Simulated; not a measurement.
## YbGe2Pd2, one cell by several methods

```
CELL_PARAMETERS angstrom
-2.14205 2.14205 5.00050
2.14205 -2.14205 5.00050
2.14205 2.14205 -5.00050
ATOMIC_POSITIONS crystal
Yb 0.00000 0.00000 0.00000
Ge 0.37500 0.37500 0.00000
Ge 0.62500 0.62500 0.00000
Pd 0.75000 0.25000 0.50000
Pd 0.25000 0.75000 0.50000
```

Atoms are numbered in the order listed.

The cell is COD entry 1540945, as deposited and not checked against the literature; nothing was relaxed. Its inner coordinates are ideal values, not refined ones.

Spin polarisation is left out, and whether a magnetic state lies lower isn't shown here. Semilocal functionals without U also describe localised f shells poorly.

No spin–orbit coupling, which matters for the heavy atoms here.

All numbers are computed: DFT, PBE, PAW with the program's default frozen-core files, scalar-relativistic; DFT, PBE, all-electron PAW with datasets made for the crystal, scalar-relativistic; DFT, PBE, all-electron LAPW, scalar-relativistic.

For PAW: a Γ-centred 7×7×9 k mesh, Fermi–Dirac smearing of 0.03 eV, cutoff 420 eV, no spin polarisation; this mesh doesn't keep the crystal's whole symmetry, which leaves small spurious terms. The crystal-made all-electron datasets (AE datasets) take a cutoff of 320 eV at this cell. LAPW targets a basis error of 1 meV/atom. The runs share mesh, smearing and spin set-up. Plane-wave (PAW) pressures include the program's estimate of the Pulay term.

Stress and pressure are positive in compression.

Levels count from the Fermi level.

```json
{"quantity": "pressure (GPa)", "PAW": "3.94", "AE datasets": "3.96", "LAPW": "3.96"}
{"quantity": "stress xx (GPa)", "PAW": "4.10", "AE datasets": "4.13", "LAPW": "4.13"}
{"quantity": "stress zz (GPa)", "PAW": "3.60", "AE datasets": "3.62", "LAPW": "3.62"}
{"quantity": "force on Ge2, z (eV/Å)", "PAW": "0.513", "AE datasets": "0.517", "LAPW": "0.516"}
{"quantity": "highest filled level at Γ (eV)", "PAW": "-0.251", "AE datasets": "-0.252", "LAPW": "-0.251"}
{"quantity": "lowest empty level at Γ (eV)", "PAW": "0.668", "AE datasets": "0.669", "LAPW": "0.669"}
{"quantity": "highest filled level at M (eV)", "PAW": "-0.148", "AE datasets": "-0.148", "LAPW": "-0.148"}
{"quantity": "lowest empty level at M (eV)", "PAW": "0.964", "AE datasets": "0.963", "LAPW": "0.963"}
{"quantity": "highest filled level at S (eV)", "PAW": "-0.268", "AE datasets": "-0.269", "LAPW": "-0.268"}
{"quantity": "lowest empty level at S (eV)", "PAW": "0.094", "AE datasets": "0.095", "LAPW": "0.095"}
```

PAW's pressure differs from the LAPW value by -0.02 GPa. Datasets made for the crystal and LAPW share parts of one code, so their agreement isn't an independent check.

Run times: 3 timed runs behind this (inputs of 5 atoms) took 47 s to 4.5 min of wall time each, on 2 threads (processor not recorded). The program was a development build.
